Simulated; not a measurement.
The following input was run with an electronic-structure code.

```yaml
crystal:
  lattice:
    - [4.2417542125, 0.0, 0.0]
    - [-2.1208771063, 3.6734669047, 0.0]
    - [0.0, 0.0, 27.0001844187]
  atoms:
    - { symbol: Al, position: [0.6666666667, 0.3333333333, 0.2777758805] }
    - { symbol: Al, position: [0.3333333333, 0.6666666667, 0.3347037091] }
    - { symbol: Pt, position: [0.6666666667, 0.3333333333, 0.3707846264] }
    - { symbol: Al, position: [0.0, 0.0, 0.4031198974] }
    - { symbol: Pt, position: [0.3333333333, 0.6666666667, 0.4354551684] }
    - { symbol: Al, position: [0.6666666667, 0.3333333333, 0.4715360857] }
    - { symbol: Al, position: [0.3333333333, 0.6666666667, 0.5284639143] }
    - { symbol: Pt, position: [0.6666666667, 0.3333333333, 0.5645448316] }
    - { symbol: Al, position: [0.0, 0.0, 0.5968801026] }
    - { symbol: Pt, position: [0.3333333333, 0.6666666667, 0.6292153736] }
    - { symbol: Al, position: [0.6666666667, 0.3333333333, 0.6652962909] }
    - { symbol: Al, position: [0.3333333333, 0.6666666667, 0.7222241195] }
basis:
  ecutwfc: 420
kpoints:
  mp_grid: { grid: [9, 9, 1] }
hamiltonian:
  xc: pbe
scf:
  occupations: { method: gaussian, width: 0.1 }
  mixing: { preconditioner: none, beta: 0.7 }
  max_iter: 94
output:
  forces: true
  stress: true
  eigenvalues: true
efield:
  axis: 3
  dipole_correction: true
  ramp_width: 0.04
```

Command:
```bash
dft run input.yaml --threads 2 --pin off --max-ram 5632MiB --backend cpu --events-out ev --progress --plain --runs-dir out
```

Method: DFT PBE, scalar-relativistic, plane waves, PAW.

Part of what the program printed, abridged:

```
Pseudopotentials: kind: paw
Pseudopotential: Al, paw, valence charge 3, recommended cutoff 420 eV (normal)
Pseudopotential: Pt, paw, valence charge 18, recommended cutoff 420 eV (normal)
Functional definition: PBE
Crystal: 12 atoms, lattice volume = 420.715 Å³
Basis set: ecut = 420 eV, 8197 PW (Γ), exchange–correlation on 60×60×384 points (8 copies of the dense FFT grid, shifted against one another)
Bands: 60, of which v1, the nominal top of the filled ones, is band 48 counted from 1 (47 counted from 0)
Symmetry: 6 space group operations
k-points: 12 of 81 (time reversal used)
Initial density: superposition of atomic densities (neutral atoms: chi_scale 0, normalization atom), corrected by the library's trained network
Initial wavefunctions: pseudopotential atomic-orbital guess
Functional: x = pbe(κ = 0.804, μ = 0.21951497), c = pbe(β = 0.06672455)
SCF iter   1: F=—  HF=-54398.063483 eV  |F-HF|=—  |Δ(HF+E_count)|=         —  Δρ=2.83e-3  dr2=8.07e-2  ethr=1.77e-3  p=0.000 e·Å  D=1.49e-13 V/Å  ΔV_dip= 0.00 eV  dr2_dipole=6.83e-9  V_vac-E_F(+/−)=4.76/4.76 eV  ⟨swp⟩=11.5  Hψ=3777  notcnv=0  defer=5
efield: sawtooth ramp at fractional position 0.9800 (placed from the atoms, in the widest stretch of the axis that holds none; the zero of the levels goes with the place), width 0.0400; the density the first Hamiltonian is built on has a dipole p = 0.000 e·Å; the dipole correction subtracts the counter field D = 1.49e-13 V/Å, which shifts the + side's vacuum level by  0.00 eV against the − side's; the planar-averaged density in the ramp window peaks in size at 3.7e-5 e/Å³
SCF iter   2: F=—  HF=-54398.472289 eV  |F-HF|=—  |Δ(HF+E_count)|=   4.09e-1  Δρ=9.60e-3  dr2=8.25e0  ethr=8.40e-5  p= 0.000 e·Å  D=-5.36e-5 V/Å  ΔV_dip=0.00 eV  dr2_dipole=7.17e-6  V_vac-E_F(+/−)=4.40/4.40 eV  ⟨swp⟩=3.7  Hψ=1816  notcnv=0  defer=66  κ⁻¹=1.0e0(r=1)
SCF iter   3: F=—  HF=-54398.083236 eV  |F-HF|=—  |Δ(HF+E_count)|=   3.89e-1  Δρ=3.18e-3  dr2=2.30e-1  ethr=8.40e-5  p=0.000 e·Å  D=7.60e-5 V/Å  ΔV_dip= 0.00 eV  dr2_dipole=2.54e-4  V_vac-E_F(+/−)=4.89/4.89 eV  ⟨swp⟩=3.7  Hψ=1386  notcnv=0  defer=69  κ⁻¹=6.1e-3(r=2)
SCF iter   4: F=—  HF=-54398.066102 eV  |F-HF|=—  |Δ(HF+E_count)|=   1.71e-2  Δρ=1.33e-3  dr2=2.80e-1  ethr=8.40e-5  p=-0.007 e·Å  D=-2.86e-3 V/Å  ΔV_dip=0.08 eV  dr2_dipole=2.42e-1  V_vac-E_F(+/−)=4.79/4.71 eV  ⟨swp⟩=2.0  Hψ=1096  notcnv=0  defer=16  κ⁻¹=4.3e-3(r=3)
SCF iter   5: F=—  HF=-54398.072075 eV  |F-HF|=—  |Δ(HF+E_count)|=   5.97e-3  Δρ=1.87e-3  dr2=7.65e-1  ethr=8.40e-5  p=0.012 e·Å  D=5.01e-3 V/Å  ΔV_dip=-0.14 eV  dr2_dipole=6.87e-1  V_vac-E_F(+/−)=4.68/4.82 eV  ⟨swp⟩=1.2  Hψ=658  notcnv=0  defer=16  κ⁻¹=3.5e-4(r=4)
SCF iter   6: F=—  HF=-54398.062370 eV  |F-HF|=—  |Δ(HF+E_count)|=   9.71e-3  Δρ=6.07e-4  dr2=6.25e-3  ethr=8.40e-5  p= 0.000 e·Å  D=-1.13e-4 V/Å  ΔV_dip=0.00 eV  dr2_dipole=6.02e-5  V_vac-E_F(+/−)=4.78/4.78 eV  ⟨swp⟩=1.9  Hψ=731  notcnv=0  defer=16  κ⁻¹=8.9e-5(r=5)
SCF iter   7: F=—  HF=-54398.061432 eV  |F-HF|=—  |Δ(HF+E_count)|=   9.38e-4  Δρ=1.35e-4  dr2=2.25e-4  ethr=6.51e-6  p=0.000 e·Å  D=1.99e-4 V/Å  ΔV_dip=-0.01 eV  dr2_dipole=1.64e-5  V_vac-E_F(+/−)=4.75/4.76 eV  ⟨swp⟩=2.8  Hψ=1086  notcnv=0  defer=16  κ⁻¹=1.9e-5(r=6)
SCF iter   8: F=—  HF=-54398.061553 eV  |F-HF|=—  |Δ(HF+E_count)|=   1.21e-4  Δρ=2.02e-4  dr2=1.64e-3  ethr=2.34e-7  p=-0.001 e·Å  D=-6.01e-4 V/Å  ΔV_dip=0.02 eV  dr2_dipole=3.93e-6  V_vac-E_F(+/−)=4.77/4.75 eV  ⟨swp⟩=2.7  Hψ=1130  notcnv=0  defer=16  κ⁻¹=1.2e-5(r=7)
SCF iter   9: F=—  HF=-54398.061418 eV  |F-HF|=—  |Δ(HF+E_count)|=   1.35e-4  Δρ=3.83e-5  dr2=2.64e-5  ethr=2.34e-7  p=0.000 e·Å  D=4.85e-5 V/Å  ΔV_dip= 0.00 eV  dr2_dipole=1.12e-6  V_vac-E_F(+/−)=4.76/4.76 eV  ⟨swp⟩=2.2  Hψ=972  notcnv=0  defer=16  κ⁻¹=1.3e-6(r=8)
SCF iter  10: F=—  HF=-54398.061019 eV  |F-HF|=—  |Δ(HF+E_count)|=   3.99e-4  Δρ=1.39e-5  dr2=1.50e-6  ethr=2.75e-8  p=0.000 e·Å  D=8.50e-6 V/Å  ΔV_dip= 0.00 eV  dr2_dipole=5.11e-10  V_vac-E_F(+/−)=4.76/4.76 eV  ⟨swp⟩=2.2  Hψ=1117  notcnv=0  defer=21  κ⁻¹=5.8e-7(r=8)
SCF iter  11: F=—  HF=-54398.061020 eV  |F-HF|=—  |Δ(HF+E_count)|=   3.57e-7  Δρ=1.47e-5  dr2=2.21e-6  ethr=1.57e-9  p= 0.000 e·Å  D=-1.97e-5 V/Å  ΔV_dip=0.00 eV  dr2_dipole=4.18e-11  V_vac-E_F(+/−)=4.76/4.76 eV  ⟨swp⟩=2.7  Hψ=1204  notcnv=0  defer=21  κ⁻¹=4.9e-7(r=8)
SCF iter  12: F=—  HF=-54398.061019 eV  |F-HF|=—  |Δ(HF+E_count)|=   2.60e-7  Δρ=5.84e-6  dr2=1.59e-6  ethr=1.57e-9  p=0.000 e·Å  D=1.20e-6 V/Å  ΔV_dip= 0.00 eV  dr2_dipole=1.49e-10  V_vac-E_F(+/−)=4.76/4.76 eV  ⟨swp⟩=2.0  Hψ=1025  notcnv=0  defer=21  κ⁻¹=1.9e-7(r=8)
SCF iter  13: F=—  HF=-54398.061019 eV  |F-HF|=—  |Δ(HF+E_count)|=   1.25e-7  Δρ=7.10e-6  dr2=5.16e-6  ethr=1.57e-9  p=0.000 e·Å  D=1.34e-6 V/Å  ΔV_dip= 0.00 eV  dr2_dipole=1.38e-9  V_vac-E_F(+/−)=4.76/4.76 eV  ⟨swp⟩=2.2  Hψ=827  notcnv=0  defer=21  κ⁻¹=1.7e-7(r=8)
SCF iter  14: F=-54398.061019 eV  HF=-54398.061019 eV  |F-HF|=1.21e-7  |Δ(HF+E_count)|=   1.97e-7  Δρ=2.31e-6  dr2=8.83e-8  ethr=1.04e-10  p=0.000 e·Å  D=8.74e-7 V/Å  ΔV_dip= 0.00 eV  dr2_dipole=4.40e-8  V_vac-E_F(+/−)=4.76/4.76 eV  ⟨swp⟩=18.3  Hψ=4003  notcnv=0
SCF 1 converged in 14 iterations: F = -54398.061019 eV  dr2 = 8.83e-8
SCF converged after 14 iterations
Stability not checked: this state was not tested for a lower state beside it, because the mixer in use, unlike msr1, does not test its closes by its own steps (another_mixer; see scf.mixing.algorithm and scf.lower_state_search)
Free energy (F): -54398.061019 eV
Harris-Foulkes:  -54398.061019 eV  (|F-HF|=1.21e-7)
Internal energy: -54398.027512 eV  (E = F + TS)
E sigma→0 (E₀):  -54398.044266 eV
Entropy (-TS):   -0.033507 eV (-2.792 meV/atom)
Fermi energy:    3.384639 eV
Dipole field:    D = -0.000194 V/Å  (p = -0.000450 e·Å, saw-weighted, corrected)
Work function:   Φ+ = 4.7606 eV   Φ− = 4.7554 eV
Levels:          The Fermi level and band energies are counted from a zero that moves with the ramp; work functions are not
--- Per-component energies (eV) ---
  E_band       = -2024.740377
  E_kinetic    = 2735.794261
  E_local      = -96796.916533  (includes V_loc(G=0)·N_el)
  E_nonlocal   = 872.500226
  E_hartree    = 46897.053026
  E_xc         = -1366.626966
  E_vxc        = -1445.163599  (∫ρ·V_xc dr)
  E_paw        = -41553.901480  (= ΣΔE_a)
  E_vpaw       = -1185.021752  (= ΣTr[D̂ρ^β])
  E_aug_tail   = 0.000769  (compensation charges beyond the density's cutoff)
  E_efield     = 0.000000  (sawtooth field / dipole correction)
  E_vefield    = 0.000000  (∫n·V_field dr)
  E_ewald      = 34814.069184
  E_smearing   = -0.033507  (= −TS)
--- Forces (eV/Å), atoms counted from 1 ---
  atom   1  Al     0.00000000     0.00000000    -0.09014594
  atom   2  Al     0.00000000     0.00000000    -0.16926500
  atom   3  Pt     0.00000000     0.00000000     0.10823836
  atom   4  Al     0.00000000     0.00000000    -0.03708356
  atom   5  Pt     0.00000000     0.00000000     0.22275628
  atom   6  Al     0.00000000     0.00000000    -0.07055951
  atom   7  Al     0.00000000     0.00000000     0.07055952
  atom   8  Pt     0.00000000     0.00000000    -0.22278268
  atom   9  Al     0.00000000     0.00000000     0.03709055
  atom  10  Pt     0.00000000     0.00000000    -0.10826125
  atom  11  Al     0.00000000     0.00000000     0.16927140
  atom  12  Al     0.00000000     0.00000000     0.09016839
--- Stress (GPa, compression-positive) ---
       -0.860151       0.000000       0.000000
        0.000000      -0.860151       0.000000
        0.000000       0.000000       0.519443
  P = ⅓ Tr σ = -0.4003 GPa (-4.003 kbar)
--- Band table (eV; the first three rows of 12) ---
  k-point 0: bands = ["-95.7133", "-95.7132", "-95.6548", "-95.6548", "-49.9735", "-49.9734", "-49.9452", "-49.9452", "-49.9451", "-49.9451", "-49.8934", "-49.8924", "-49.8807", "-49.8807", "-49.8806", "-49.8806", "-7.3394", "-6.8926", "-4.9138", "-4.0778", "-2.8224", "-2.7904", "-2.4621", "-2.4621", "-2.4534", "-2.3780", "-2.3780", "-1.7763", "-1.7763", "-1.7148", "-1.7148", "-0.4866", "-0.4866", "-0.2138", "-0.2138", "-0.1064", "0.4701", "0.4701", "0.4763", "0.5537", "0.5537", "1.1179", "2.4039", "3.7866", "4.8622", "4.8622", "5.2350", "5.2350", "5.7007", "5.7229", "5.7229", "5.7556", "6.1539", "6.9411", "6.9411", "7.0324", "7.3886", "7.5015", "7.9020", "7.9235"]
  k-point 1: bands = ["-95.7132", "-95.7132", "-95.6548", "-95.6548", "-49.9738", "-49.9737", "-49.9463", "-49.9463", "-49.9456", "-49.9455", "-49.8924", "-49.8915", "-49.8805", "-49.8804", "-49.8803", "-49.8802", "-7.1871", "-6.7394", "-4.7977", "-3.9737", "-2.8487", "-2.8383", "-2.6070", "-2.4720", "-2.3767", "-2.2882", "-2.1355", "-1.7740", "-1.7348", "-1.7306", "-1.6715", "-0.5595", "-0.5063", "-0.2674", "-0.2359", "-0.1905", "0.2156", "0.3910", "0.4158", "0.5588", "0.7078", "1.1927", "2.5522", "3.5340", "4.0189", "4.2143", "4.3107", "4.7045", "4.7552", "5.6156", "5.6730", "5.9857", "6.1024", "6.2614", "6.7611", "7.1100", "7.2191", "7.3086", "7.6852", "7.9643"]
  k-point 2: bands = ["-95.7132", "-95.7131", "-95.6548", "-95.6548", "-49.9746", "-49.9745", "-49.9491", "-49.9490", "-49.9467", "-49.9466", "-49.8901", "-49.8895", "-49.8800", "-49.8799", "-49.8795", "-49.8794", "-6.7401", "-6.2912", "-4.4689", "-3.7050", "-3.0733", "-2.9665", "-2.5590", "-2.4589", "-2.1377", "-2.0365", "-1.9362", "-1.7871", "-1.6443", "-1.6348", "-1.5525", "-0.8069", "-0.5329", "-0.4547", "-0.4140", "-0.2872", "-0.0014", "0.1903", "0.2881", "0.5392", "0.7715", "1.3396", "2.2172", "2.3248", "2.9204", "3.3054", "3.3134", "3.8534", "4.1850", "4.2448", "5.3563", "5.7850", "6.0685", "6.2501", "6.2623", "6.4112", "6.8305", "7.0897", "7.3593", "7.7355"]
```

The calculation finished and met its thresholds.

The run took 11 s on 2 threads of INTEL(R) XEON(R) PLATINUM 8581C CPU @ 2.30GHz (Emerald Rapids), on a shared host, peak memory 0.79 GiB.

Spin-orbit coupling is left out, which matters for the bands of heavy elements. Al3Pt2 comes from a database of computed cells and wasn't matched to a measured crystal.
